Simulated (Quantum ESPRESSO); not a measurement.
Crystal: BiO.

```
Bi O
1.0
     1.99990    1.15464    3.12233
    -1.99990    1.15464    3.12233
     0.00000   -2.30928    3.12233
Bi O
1 1
Cartesian
  0.0000 0.0000 0.0681
  0.0000 0.0000 2.5078
```

The cell comes from a database or a generator and needn't be the stable form of this composition.

```yaml
Program: Quantum ESPRESSO 7.5
Task: single point
Functional: PBE
Potentials_or_basis: SSSP 1.3 efficiency PBE
Cutoff: 748 eV
Density_cutoff: 5987 eV
k_mesh: 8 × 8 × 8
Occupations: fermi-dirac, width 0.05 eV
Spin: no spin polarisation
```

On this cell: pressure 0.2 GPa; largest force 0.015 eV/Å; band gap on the k mesh none (metal or under the smearing width).

The same run follows on a disturbed copy (atoms moved at random, drawn with an rms of 0.05 Å):

```
Bi O
1.0
     1.99990    1.15464    3.12233
    -1.99990    1.15464    3.12233
     0.00000   -2.30928    3.12233
Bi O
1 1
Cartesian
  -0.0013 0.0391 0.0697
  -0.0070 0.0260 2.5095
```

Q: What does the disturbed cell give?

A: The energy (extrapolated to zero smearing) moves by +0.1 meV/atom; pressure 0.2 GPa; largest force 0.022 eV/Å; band gap on the k mesh none (metal or under the smearing width).

Forces on the atoms (eV/Å):
```
Bi  -0.006 -0.015  0.015
O    0.006  0.015 -0.015
```

Stress tensor (GPa, compression positive):
```
 0.12 -0.04 -0.05
-0.04  0.31 -0.11
-0.05 -0.11  0.19
```

Caveats: spin-orbit coupling is left out, which moves the levels of the heavy elements; an odd number of electrons without spin polarisation forces a metal; a magnetic or distorted state may lie lower.

Of two timed runs behind this (PBE single point; inputs of 2 atoms), the shorter took 45 s of wall time and the longer 2.6 min, on one thread of Arm Neoverse V2. Launch command of the longer: `OMP_NUM_THREADS=1 pw.x -in pw.in > pw.out`. The hosts were shared with other jobs.
